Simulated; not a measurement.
Input and command of a plane-wave DFT calculation:

```yaml
crystal:
  lattice:
    - [-1.9726125887, 1.9726125887, 4.7491860606]
    - [1.9726125887, -1.9726125887, 4.7491860606]
    - [1.9726125887, 1.9726125887, -4.7491860606]
  atoms:
    - { symbol: "Y", position: [0.0, 0.0, 0.0] }
    - { symbol: Si, position: [0.62776316, 0.62776316, 0.0] }
    - { symbol: Si, position: [0.37223684, 0.37223684, 0.0] }
    - { symbol: Ni, position: [0.25, 0.75, 0.5] }
    - { symbol: Ni, position: [0.75, 0.25, 0.5] }
basis:
  ecutwfc: 420
kpoints:
  mp_grid: { grid: [14, 14, 14] }
hamiltonian:
  xc: pbe
scf:
  occupations: { method: gaussian, width: 0.1 }
output:
  forces: true
  stress: true
  eigenvalues: true
relax:
  adjacent_minimum: "off"
  f_tol: 0.01
  max_steps: 80
  cell: { stress_tol: 0.05 }
```

```bash
dft run input.yaml --threads 1 --pin off --max-ram 2560MiB --backend cpu --events-out ev --progress --plain --runs-dir out
```

Processor: Arm Neoverse V2, 1 thread, on a host shared with other jobs.

Task: How long does it run, and how much memory does it take?

Result: About 2.7 min on 1 thread of Arm Neoverse V2, with other jobs on the host, peak memory 0.73 GiB. It solves 33 bands at 244 k points (the mesh reduced by symmetry) with about 1491 plane waves (on the last cell), in 31 SCF iterations over 5 ionic steps.
